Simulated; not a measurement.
**NaBi: enthalpy against pressure**

NaBi, P4/mmm, a = 3.364 Å, c = 4.897 Å. The structure is a Materials Project entry; whether it is the stable form wasn't checked. The program: PBEsol, PAW, 420 eV, Γ-centred 12×12×10 mesh on 2 atoms, Gaussian smearing 0.10 eV; no spin polarisation. Cell and atoms are relaxed at each pressure, and no other structure is tried, so the rows at high pressure may lie past a change of phase. y is the enthalpy over the state at zero pressure; there V0 = 27.711 Å³/atom. The pressures are the targets, met within 0.03 GPa.

| P (GPa) | y (eV/atom) |
| --- | --- |
| -1.0 | -0.1759 |
| 0.0 | 0.0000 |
| 1.0 | 0.1705 |
| 4.0 | 0.6566 |
| 12.0 | 1.8249 |
| 25.0 | 3.4961 |
| 50.0 | ? |
| 90.0 | 10.1249 |

Q: Fit y = c1 P + c2 P² + c3 P³ to the other rows, say what c1 and c2 mean, and predict the missing value.

A: Least squares on the rows shown. y = 0.16688 P − 0.0012688 P² + 7.3847×10⁻⁶ P³. Since dH/dP = V, c1 is V0: 0.16688 eV/GPa × 160.2 = 26.734 Å³ against 27.711; c2 = −V0/(2B0) gives B0 = 66 GPa, where a Birch–Murnaghan fit to the volumes of the same runs (not shown) gives 32 GPa. The volume falls by 48 % over the range, most steeply at the start, which a cubic can't follow: here c1 isn't V0 and c2 doesn't give B0. Above P = −c2/(3 c3) = 57 GPa the cubic's slope, the volume, would rise with pressure, so the form fails there. At P = 50.0 the fit asked for gives 6.0951 eV/atom. The run gave 6.2829 eV/atom, so the fit is 0.1878 eV/atom too low, 1.8 % of the span of the series, against an rms of 0.0061 eV/atom on the fitted rows. With a term in P⁴ added, a fit to the same known rows predicts 6.6198 eV/atom, which misses by about as much or more on the other side: the known rows don't fix the higher terms.

The mesh isn't the same in all rows (12×12×10, 14×14×10, 14×14×12). Spin–orbit coupling is left out, which can shift energies with elements as heavy as these.

Timing: 8 of the runs behind this (inputs of 2 atoms) needed 17 to 53 s of wall time each (median 41 s), on one thread of Intel Xeon 6975P-C (Granite Rapids), where recorded. For example: PBEsol cell relaxation, 17 s. Some hosts were shared, and the program was a development build.
